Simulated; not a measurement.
**Y on a Ga site in GaN**

All numbers below come from DFT PBE, scalar-relativistic, plane waves, PAW. Settings: 420 eV cutoff, 1×1×1 k-mesh, Gaussian smearing of 0.01 eV, collinear spin in charge +1, -1 alone.

Host crystal, relaxed:

```
CELL_PARAMETERS angstrom
0.00000 2.27424 2.27424
2.27424 0.00000 2.27424
2.27424 2.27424 0.00000
ATOMIC_POSITIONS crystal
Ga 0.00000 0.00000 0.00000
N 0.75000 0.75000 0.75000
```

Supercell of 32 atoms, rows in host cell vectors: 3 -1 -1; -1 3 -1; -1 -1 3. Atoms relax at the host's cell, keeping the symmetry that the supercell leaves at the site. The cell is small, so energies carry finite-size errors of tenths of an eV. The zone centre alone is far too coarse a mesh for this cell, so the numbers show that error and aren't the defect's converged properties. The host's Kohn–Sham gap is 1.54 eV.

Defect: Y on a Ga site, charge -1.

Command:

```bash
dft run input.yaml --threads 4 --pin off --max-ram 10240MiB --backend cpu --events-out ev --progress --plain --runs-dir out
```

The input:

```yaml
crystal:
  lattice:
    - [-4.5484769755, 4.5484769755, 4.5484769755]
    - [4.5484769755, -4.5484769755, 4.5484769755]
    - [4.5484769755, 4.5484769755, -4.5484769755]
  atoms:
    - { symbol: "Y", position: [0.5, 0.0, 0.5], spin: 0.2 }
    - { symbol: Ga, position: [0.5, 0.2554564724, 0.2482110715] }
    - { symbol: Ga, position: [0.5, 0.5, 0.0] }
    - { symbol: Ga, position: [0.7554564724, 0.7482110715, 0.5] }
    - { symbol: Ga, position: [0.5, 0.7482110715, 0.7554564724] }
    - { symbol: Ga, position: [0.7554564724, 0.0, 0.2482110715] }
    - { symbol: Ga, position: [0.7517889285, 0.2517889285, 0.0072454009] }
    - { symbol: Ga, position: [0.0, 0.5, 0.5] }
    - { symbol: Ga, position: [0.7517889285, 0.5072454009, 0.7517889285] }
    - { symbol: Ga, position: [-0.0072454009, 0.7445435276, 0.2445435276] }
    - { symbol: Ga, position: [0.0, 0.0, 0.0] }
    - { symbol: Ga, position: [0.2482110715, 0.2554564724, 0.5] }
    - { symbol: Ga, position: [0.0072454009, 0.2517889285, 0.7517889285] }
    - { symbol: Ga, position: [0.2445435276, 0.4927545991, 0.2445435276] }
    - { symbol: Ga, position: [0.2445435276, 0.7445435276, -0.0072454009] }
    - { symbol: Ga, position: [0.2482110715, 0.0, 0.7554564724] }
    - { symbol: "N", position: [0.7746637465, 0.0, 0.5], spin: 0.2 }
    - { symbol: "N", position: [0.7509815294, 0.2509815294, 0.2543620838] }
    - { symbol: "N", position: [0.7456379162, 0.4966194457, -0.0033805543] }
    - { symbol: "N", position: [0.0033805543, 0.7490184706, 0.5] }
    - { symbol: "N", position: [0.7509815294, 0.7543620838, 0.7509815294] }
    - { symbol: "N", position: [0.0033805543, 0.0, 0.2490184706] }
    - { symbol: "N", position: [-0.0033805543, 0.2456379162, -0.0033805543] }
    - { symbol: "N", position: [0.2490184706, 0.5033805543, 0.5] }
    - { symbol: "N", position: [-0.0033805543, 0.4966194457, 0.7456379162] }
    - { symbol: "N", position: [0.2253362535, 0.7253362535, 0.2253362535], spin: 0.2 }
    - { symbol: "N", position: [0.2490184706, 0.0, 0.0033805543] }
    - { symbol: "N", position: [0.5, 0.2746637465, 0.5], spin: 0.2 }
    - { symbol: "N", position: [0.2543620838, 0.2509815294, 0.7509815294] }
    - { symbol: "N", position: [0.5, 0.5033805543, 0.2490184706] }
    - { symbol: "N", position: [0.5, 0.7490184706, 0.0033805543] }
    - { symbol: "N", position: [0.5, 0.0, 0.7746637465], spin: 0.2 }
  host:
    lattice:
      - [0.0, 2.2742384878, 2.2742384878]
      - [2.2742384878, 0.0, 2.2742384878]
      - [2.2742384878, 2.2742384878, 0.0]
    atoms:
      - { symbol: Ga, position: [0.0, 0.0, 0.0] }
      - { symbol: "N", position: [0.75, 0.75, 0.75] }
total_charge: -1
basis:
  ecutwfc: 420
  xc_grid: 2
kpoints:
  mp_grid: { grid: [1, 1, 1], shift: [0.0, 0.0, 0.0] }
hamiltonian:
  xc: pbe
scf:
  occupations: { method: gaussian, width: 0.01 }
output:
  forces: true
  stress: false
  eigenvalues: true
  populations: true
  charged_corrections:
    defect_position: [0.5, 0.0, 0.5]
    epsilon: [[10.9988, 0.0, 0.0], [0.0, 10.9988, 0.0], [0.0, 0.0, 10.9988]]
magnetization:
  spin_polarized: true
relax:
  adjacent_minimum: "off"
  f_tol: 0.025
  max_steps: 45
```

From the output:

```
Warning: RAYON_NUM_THREADS=4 ignored (pool sized by the plan → 4); use --threads N
Crystal: 32 atoms, lattice volume = 376.407 Å³
Basis set: ecut = 420 eV, 7395 PW (Γ), exchange–correlation on 108×108×108 points (8 copies of the dense FFT grid, shifted against one another)
Bands: 176, of which v1, the nominal top of the filled ones, is band 144 counted from 1 (143 counted from 0)
Symmetry: 24 space group operations
Space group: I-43m (ITA 217), of the structure as read, at distance tolerance 7.2e-5 Å
k-points: 1
relax step   1: F+E_penalty+E_count = -66739.54100964 eV  Δ(F+E_penalty+E_count) = +0.000e0 eV  max|allowed force component| = 2.821e-2 eV/Å  Δτ_max = 0.0000 Å
relax step   2: F+E_penalty+E_count = -66739.54135288 eV  Δ(F+E_penalty+E_count) = -3.432e-4 eV  max|allowed force component| = 8.452e-3 eV/Å  Δτ_max = 0.0022 Å
SCF converged after 6 iterations
Free energy (F): -66739.541353 eV
E sigma→0 (E₀):  -66739.541353 eV
Fermi energy:    11.332187 eV
```

The relaxation gained 0.00 eV in 2 steps. It took 8.9 s on 4 threads of Intel(R) Xeon(R) Processor @ 2.70GHz, with other jobs on the host, peak memory 0.81 GiB.